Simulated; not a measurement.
A calculation with the program of SnSb (native input, structure typed inline):

File input.yaml:

```yaml
crystal:
  lattice:
    - [0.0, 3.065, 3.065]
    - [3.065, 0.0, 3.065]
    - [3.065, 3.065, 0.0]
  atoms:
    - { symbol: Sb, position: [0.5, 0.5, 0.5] }
    - { symbol: Sn, position: [0.0, 0.0, 0.0] }
hamiltonian:
  xc: revpbe
  pseudopotentials: { kind: paw, source: dft }
  dispersion: d4
kpoints:
  mp_grid: { grid: [8, 8, 8] }
scf:
  occupations: { method: cold, width: 0.05 }
output:
  forces: true
  stress: true
  eigenvalues: true
  bader: true
  populations: true
```

Potentials or basis: built-in PAW earlier set.

Launch:

```console
$ dft run input.yaml --threads 2 --pin off --max-ram 5120MiB --backend cpu --events-out ev --progress --plain --runs-dir out
```

Measurements of this composition are mostly on another form, of space group No. 166.

Q: Write the same calculation in another form: ASE script, structure from a POSCAR.

A: As run:

run.py

```python
import json

import ase.io
import numpy as np

import dft as az

atoms = ase.io.read("POSCAR", format="vasp")

calculation = (
    az.Crystal.from_ase(atoms)
    .calculation()
    .kpoints(8, 8, 8)
    .functional("revpbe", dispersion="d4")
    .pseudopotentials(kind="paw", source="dft")
    .occupations(method="cold", width=0.05)
    .populations()
    .bader_charges()
    .forces()
    .stress()
    .band_table(publish=True)
)
outcome = calculation.run(threads=2, events_out="events.jsonl")

report = outcome.report
for line in open("events.jsonl"):
    event = json.loads(line)
    if event["event"] == "scf_iter":
        d = event["data"]
        print(f"SCF {d['iter']:3d}  HF = {d['harris_foulkes_ev']:.6f} eV  dr2 = {d['dr2_ev']:.2e} eV")
    elif event["event"] in ("relax_step", "md_step"):
        d = event["data"]
        print(f"{event['event']} {d['step']:3d}  E = {d['lagrangian_ev']:.6f} eV")
np.set_printoptions(precision=5, suppress=True, linewidth=110)
print("converged:", report["converged"], "after", report["n_iterations"], "iterations")
print(f"free energy {report['free_energy_ev']:.6f} eV, Fermi level {report['fermi_energy_ev']:.4f} eV")
for key in ("band_edges_ev", "magnetization_mub", "site_moments_mub", "site_moments_nc_mub", "forces_ev_ang",
                "stress_gpa"):
    if report.get(key) is not None:
        print(key, np.array(report[key]), sep="\n")
```

Contents of POSCAR:

```
SnSb
1.0
    0.0000000000      3.0650000000      3.0650000000
    3.0650000000      0.0000000000      3.0650000000
    3.0650000000      3.0650000000      0.0000000000
Sb Sn
1 1
Direct
    0.5000000000      0.5000000000      0.5000000000
    0.0000000000      0.0000000000      0.0000000000
```

Potentials or basis: built-in PAW earlier set.

The run is started by

```bash
$ python run.py
```

Both were run:

|  | native input, structure typed inline | ASE script, structure from a POSCAR |
| --- | --- | --- |
| Pressure | -1.4 GPa | -1.4 GPa |
| Band gap on the k mesh | none (metal or under the smearing width) | none (metal or under the smearing width) |
| Bader charges | Sb -0.31; Sn +0.31 e | Sb -0.31; Sn +0.31 e |

Keys that steer only the numerical path or the files written may differ.

Caveat: the potentials were made for another functional, which shifts forces and pressure; pairwise dispersion overbinds metals, which lowers pressure and volume.

Cost: of two timed runs behind this (inputs of 2 atoms), the shorter took 6.2 s of wall time and the longer 7 s, on 2 threads of Arm Neoverse V1. The hosts were shared, so the times are rough. The program was a development build.
